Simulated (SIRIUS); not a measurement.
Crystal: SiO2.

```xyz
12
Lattice="5.0691 0.0000 0.0000 -2.5345 4.3899 0.0000 0.0000 0.0000 8.5585" Properties=species:S:1:pos:R:3 pbc="T T T"
Si    0.0000    2.9266    3.7411
Si    0.0000    2.9266    0.5381
Si    2.5345    1.4633    4.8174
Si    2.5345    1.4633    8.0204
O     2.1354    0.0000    0.0000
O     0.0000    2.9266    2.1396
O     2.5345    1.4633    6.4189
O    -1.4668    2.5406    4.2792
O     1.4668    2.5406    0.0000
O     2.9337    0.0000    4.2792
O     1.0677    1.8493    4.2792
O    -1.0677    1.8493    0.0000
```

The cell comes from a database or a generator and needn't be the stable form of this composition.

Program: SIRIUS 7.12.0. Alike in all runs: task single point; potentials or basis PseudoDojo 0.4.1 PBE standard (scalar relativistic); no spin polarisation; cell as given; k mesh 3 × 3 × 2; cutoff (eV) 1152; smearing fermi-dirac 0.05 eV; the mesh is coarse, so values aren't converged.

**Question.** Order these runs on this cell by their band gap on the k mesh, lowest first.
A. level LDA; libxc names ["XC_LDA_X", "XC_LDA_C_PW"]
B. level revPBE; libxc names ["XC_GGA_X_PBE_R", "XC_GGA_C_PBE"]
C. level PW91; libxc names ["XC_GGA_X_PW91", "XC_GGA_C_PW91"]

**Answer.** A (5.34 eV), C (5.72 eV), B (5.90 eV).

Caveats: all runs use coarse meshes.

Runs at the PBE level aren't shown here.

Wall-clock times with 12 atoms in the input: LDA single point, 39 s; revPBE single point, 43 s; PW91 single point, 48 s. They ran on 4 threads of Intel Xeon 6975P-C (Granite Rapids). Each time covers all that its run computed. The hosts were shared with other jobs, which can slow a run.
